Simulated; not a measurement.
# A run on SiO$_{2}$ that went wrong

Intended: SiO$_{2}$, PBE, plane waves and PAW. The input:

```yaml
crystal:
  lattice:
    - [5.0605222284, 0.0, 0.0]
    - [-2.5302611142, 4.3825408062, 0.0]
    - [0.0, 0.0, 5.54135331]
  atoms:
    - { symbol: Si, position: [0.0, 0.5, 0.3333333333] }
    - { symbol: Si, position: [0.5, 0.5, 0.6666666667] }
    - { symbol: Si, position: [0.5, 0.0, 0.0] }
    - { symbol: O, position: [0.58278926, 0.79139463, 0.8333333333] }
    - { symbol: O, position: [0.79139463, 0.58278926, 0.5] }
    - { symbol: O, position: [0.79139463, 0.20860537, 0.1666666667] }
    - { symbol: O, position: [0.41721074, 0.20860537, 0.8333333333] }
    - { symbol: O, position: [0.20860537, 0.41721074, 0.5] }
    - { symbol: O, position: [0.20860537, 0.79139463, 0.1666666667] }
basis:
  ecutwfc: 420
kpoints:
  mp_grid: { grid: [6, 6, 4] }
hamiltonian:
  xc: pbe
scf:
  occupations: { method: gaussian, width: 0.02 }
  max_iter: 12
  convergence: { dr2_threshold: "1e-19 eV" }
output:
  forces: true
  stress: true
  eigenvalues: true
```

Command:

```bash
dft run input.yaml --threads 2 --pin off --max-ram 5120MiB --backend cpu --events-out ev --progress --plain --runs-dir out
```

The program printed (HF is the Harris–Foulkes energy, dr2 the density residual in eV):

```text
Pseudopotential: Si, paw, valence charge 4, recommended cutoff 420 eV (normal)
Pseudopotential: O, paw, valence charge 6, recommended cutoff 420 eV (normal)
Crystal: 9 atoms, lattice volume = 122.896 Å³
Basis set: ecut = 420 eV, 2449 PW (Γ), exchange–correlation on 72×72×80 points (8 copies of the dense FFT grid, shifted against one another)
Bands: 33, of which v1, the nominal top of the filled ones, is band 24 counted from 1 (23 counted from 0)
Symmetry: 12 space group operations
Space group: P6422 (ITA 181), of the structure as read, at distance tolerance 5.0e-5 Å
k-points: 21 of 144 (time reversal used)
Initial density: superposition of atomic densities, corrected by the library's trained network
SCF iter   1: HF=-5322.137043 eV  Δρ=1.58e-3  dr2=1.89e-3
SCF iter   2: HF=-5322.139542 eV  Δρ=5.80e-4  dr2=1.78e-4
SCF iter   3: HF=-5322.139952 eV  Δρ=2.15e-4  dr2=3.33e-5
automatic band count: iteration 3 solves 32 bands in place of 33: the levels show a gap, and the empty bands left out lie too high to hold charge; the band table lists the bands solved (type scf.n_extra_bands for more)
SCF iter   4: HF=-5322.139970 eV  Δρ=3.85e-5  dr2=1.52e-6
   ...
SCF iter  10: HF=-5322.139972 eV  Δρ=1.38e-9  dr2=2.91e-15
SCF iter  11: HF=-5322.139972 eV  Δρ=1.70e-10  dr2=2.25e-17
SCF iter  12: HF=-5322.139972 eV  Δρ=2.21e-11  dr2=4.02e-19
automatic band count: iteration 12 solves 33 bands in place of 32: the SCF can't look for a level among the bands left out, or has no iteration left to take one in, so it keeps every band
Error: did not converge after 12 iterations: dr2 = 4.02e-19 (threshold 1.00e-19), under the density mixer `msr1`, which `scf.mixing.algorithm: auto` chose by the deck's other keys (type `scf.mixing.algorithm: msr1` to keep it); raise `scf.max_iter`, which need not help a stalled SCF …
```

**Question.** What is the cause?
A. Starting moments without spin polarisation
B. A cutoff meant in rydberg typed as eV
C. An SCF threshold too tight for the iterations allowed
D. A functional's name that the program doesn't know
E. Lattice vectors in bohr read as angstrom

**Answer.** C. The residual can't fall so far within the iterations allowed. The cure is the default threshold.

Fix:

```diff
 scf:
-  max_iter: 12
-  convergence: { dr2_threshold: "1e-19 eV" }
```

Result of the mended run: a pressure of 4.98 GPa, a largest force of 0.248 eV/Å, a gap on the mesh of 5.72 eV.

Time of the mended run: 2.2 s on 2 threads of Intel(R) Xeon(R) 6975P-C (Granite Rapids), with other jobs on the host, peak memory 0.41 GiB.

This form isn't the usual stable structure of the compound.